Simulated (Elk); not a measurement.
V: equation of state with PBEsol

The system is V.

```
V
1.0
    -1.51435    1.51435    1.51435
     1.51435   -1.51435    1.51435
     1.51435    1.51435   -1.51435
V
1
Direct
  0.00000 0.00000 0.00000
```

```json
{"Program": "Elk 11.2.3 (patched build)", "Task": "equation of state", "Functional": "PBEsol", "Potentials or basis": "APW+lo converged", "rgkmax": "10", "k mesh": "12 × 12 × 12", "Occupations": "fermi-dirac, width 0.05 eV", "Spin": "collinear spin, ferromagnetic start", "Seed fields in the spheres": "[2.0] a.u."}
```

The equilibrium volume is 12.94 Å³/atom (rough: see the caveat) and the bulk modulus is 194 GPa (rough).

Energy against volume, from the lowest point:
```
volume (Å³/atom)  energy (meV/atom)
          13.058               0.00
          13.336               6.32
          13.613              18.87
          13.891              37.11
          14.169              60.52
          14.447              88.53
          14.725             120.74
```

All runs of the series together: 13 min on 2 threads of Arm Neoverse V2, on a shared host.

Caveat: the minimum lies near or beyond the end of the volumes run; no other magnetic states were tried.
